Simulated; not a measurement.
Crystal: MnPt.

```
Pt Mn
1.0
     2.83000    0.00000    0.00000
     0.00000    2.83000    0.00000
     0.00000    0.00000    3.66000
Pt Mn
1 1
Direct
  0.50000 0.50000 0.50000
  0.00000 0.00000 0.00000
```

Base run:

| Item | Value |
| --- | --- |
| Program | unnamed code |
| Functional | PBE |
| Potentials or basis | built-in PAW |
| Cutoff | 420 eV (not typed: the program's choice for these potentials) |
| k mesh | 9 × 9 × 7 |
| Occupations | fermi-dirac, width 0.05 eV |
| Spin | no spin polarisation |

Its results: band gap on the k mesh none (metal or under the smearing width); pressure -20.4 GPa.

Task: The run is repeated on the same cell with these changes: spin from no spin polarisation to collinear spin, random start. What comes out?

Result: Band gap on the k mesh none (metal or under the smearing width); pressure 4.4 GPa; net moment 4.16 μB per cell; site moments Pt +0.36; Mn +3.72 μB.

Timing: of two timed runs behind this (PBE single point; inputs of 2 atoms), the shorter took 1.5 s of wall time and the longer 3.5 s, on 2 threads of Arm Neoverse V2. The hosts were shared, so the times are rough. The program was a development build.
